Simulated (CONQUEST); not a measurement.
**TiS2: equation of state with PBEsol**

TiS2:

```
CELL_PARAMETERS angstrom
3.41200 0.00000 0.00000
0.00000 5.69500 0.00000
0.00000 0.00000 5.90976
ATOMIC_POSITIONS crystal
Ti 0.00000 0.00000 0.00000
Ti 0.50000 0.00000 0.50000
S 0.00000 0.75000 0.33333
S 0.50000 0.75000 0.83333
S 0.00000 0.25000 0.66667
S 0.50000 0.25000 0.16667
```

```yaml
Program: CONQUEST 1.3
Task: equation of state
Functional: PBEsol
Potentials_or_basis: PseudoDojo NC PBEsol, DZP, grid of 36 × 60 × 64 points
k_mesh: 8 × 5 × 5
Occupations: fermi-dirac, width 0.05 eV
Spin: no spin polarisation
Solver: diagonalisation
SCF_tolerance: 1e-06
```

```yaml
Equilibrium_volume: 18.57 Å³/atom
Bulk_modulus_at_fixed_shape_and_positions: 107 GPa
Pressure_derivative_of_the_bulk_modulus: 4.5
```

Energy against volume, from the lowest point:
```tsv
volume (Å³/atom)	energy (meV/atom)
17.991	5.98
18.374	0.22
18.756	0.00
19.139	4.91
19.522	14.25
19.905	27.51
20.287	44.44
```

All runs of the series together: 11 min on 1 thread of Intel(R) Xeon(R) Platinum 8488C (Sapphire Rapids) (shared host).

Caveat: the DZP basis gives volumes some 2 % larger than converged bases do, and moduli off by several per cent; the cell was scaled at fixed shape and fractional positions, which overstates the stiffness of a crystal with free parameters, most of all of layers and chains; the basis of atomic orbitals isn't converged, which shifts pressures, moduli and gaps.
